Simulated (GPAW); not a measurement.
Runs of GPAW 26.7.0 on BaO. It takes space group Fm-3m (No. 225, cubic). The conventional cell has a = 5.500 Å, b = 5.500 Å, c = 5.500 Å, α = 90.00°, β = 90.00°, γ = 90.00°. Ba (site symmetry m-3m) has 6 O at 2.75 Å as nearest neighbours. O (site symmetry m-3m) is surrounded by 6 Ba at 2.75 Å. 

```csv
task,level,potentials or basis,spin,k mesh,cutoff (eV),smearing,maxiter,band path,band points,response ecut,response k mesh,mesh quality,gap on the mesh (eV),pressure (GPa)
band structure,PBEsol,"PAW data sets generated in the run's folder for this functional, pw",off,8 × 8 × 8,800,fermi-dirac 0.05 eV,150,"GXWKGLUWLK,UX",100,-,-,not flagged,1.82,0.8
dielectric tensor,LDA,"the program's PAW data sets (release 1.2.1) made for this functional, pw",off,7 × 7 × 7,600,fermi-dirac 0.001 eV,150,-,-,80 eV,21 × 21 × 21,not flagged,1.93,-
single point,LDA,"the program's PAW data sets (release 1.2.1) made for this functional, pw",off,7 × 7 × 7,600,fermi-dirac 0.05 eV,120,-,-,-,-,not flagged,1.93,-3.9
band structure,PBEsol,"PAW data sets generated in the run's folder for this functional, pw","SOC, no magnetisation",8 × 8 × 8,800,fermi-dirac 0.05 eV,150,"GXWKGLUWLK,UX",100,-,-,not flagged,(a),0.8
single point,PBE,"GPAW PAW data sets (gpaw-data 1.2.1), pw",off,7 × 7 × 7,600,fermi-dirac 0.05 eV,120,-,-,-,-,not flagged,2.06,(b)
```

Alike in all rows: cell as given.

Fill in the values left out.

(a) 1.74; (b) 2.1.

Caveats: spin-orbit coupling is left out, which moves the levels of the heavy elements (some runs); an odd mesh through Γ misses points on the zone boundary, where band edges often lie (some runs); the cutoff is short for stress and forces, so pressures can be off by a GPa or more (some runs); the long-wavelength limit can be off by a per cent or two (some runs); spin-orbit coupling was added after a scalar SCF, so levels and gaps hold it while energy, forces, pressure and moments don't (some runs); this program's spin-orbit splittings come out too wide for heavy elements (some runs).

A k mesh can miss the band edges, and rows without SOC leave out spin-orbit coupling on Ba.

Run times: 5 timed runs behind this (inputs of 2 atoms) took 9.7 s to 7.7 min of wall time each (median 50 s), on one thread of various AMD EPYC, Arm Neoverse and Intel Xeon processors. For example: LDA single point, 9.7 s; PBE single point, 13 s; PBEsol band structure (2 runs), 50 to 57 s each. Each time covers all that its run computed. The hosts were shared with other jobs.
